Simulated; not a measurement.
## Two states of VMoO₅

```xyz
14
Lattice="6.6982 0.0000 0.0000 0.0000 6.6982 0.0000 0.0000 0.0000 4.3229" Properties=species:S:1:pos:R:3 pbc="T T T"
O     1.6746    1.6746    1.0059
O     5.0237    5.0237    3.3170
O     4.7115    3.0966    1.1227
O     0.2525    4.7115    1.1227
O     5.3358    0.2525    1.1227
O     3.0966    5.3358    1.1227
O     1.9867    3.6016    3.2003
O     6.4457    1.9867    3.2003
O     1.3624    6.4457    3.2003
O     3.6016    1.3624    3.2003
Mo    1.6746    5.0237    2.1615
Mo    5.0237    1.6746    2.1615
V     1.6746    1.6746    3.6291
V     5.0237    5.0237    0.6938
```

Single point with PBE, with U_eff = 3.76 eV on Mo d, U_eff = 1.3 eV on V d (all-electron-ortho-atomic projectors). Cutoff 420 eV, PAW datasets, 3×3×4 (shifted by 0.5, 0.5, 0.5 steps) k mesh, fermi-dirac filling (width 0.1 eV).

State A: V13 down, V14 down (collinear spin). State B: V13 up, V14 down (collinear spin).

Problem. Which state is lower, and how do they differ?

Solution. State B is lower by 1.8 meV an atom at zero smearing.

```csv
state,free energy (meV/atom),largest moment in a small sphere (μB),net moment (μB/cell),gap on mesh (eV),pressure (GPa),largest force (eV/Å)
A,1.7,0.72,2.00,0.98,-6.0,2.97
B,0.0,0.70,0.00,1.38,-6.1,3.00
```

Origin: a database entry at a rescaled volume. Caveats: forces this large suggest misplaced atoms in the database entry; atoms or cell far from equilibrium; an odd or shifted mesh can miss the band edges, so this level's true gap may be smaller.

Of two timed runs behind this (inputs of 14 atoms), the shorter took 3.5 min of wall time and the longer 5.2 min, on 2 threads (processor not recorded). The program was a development build.
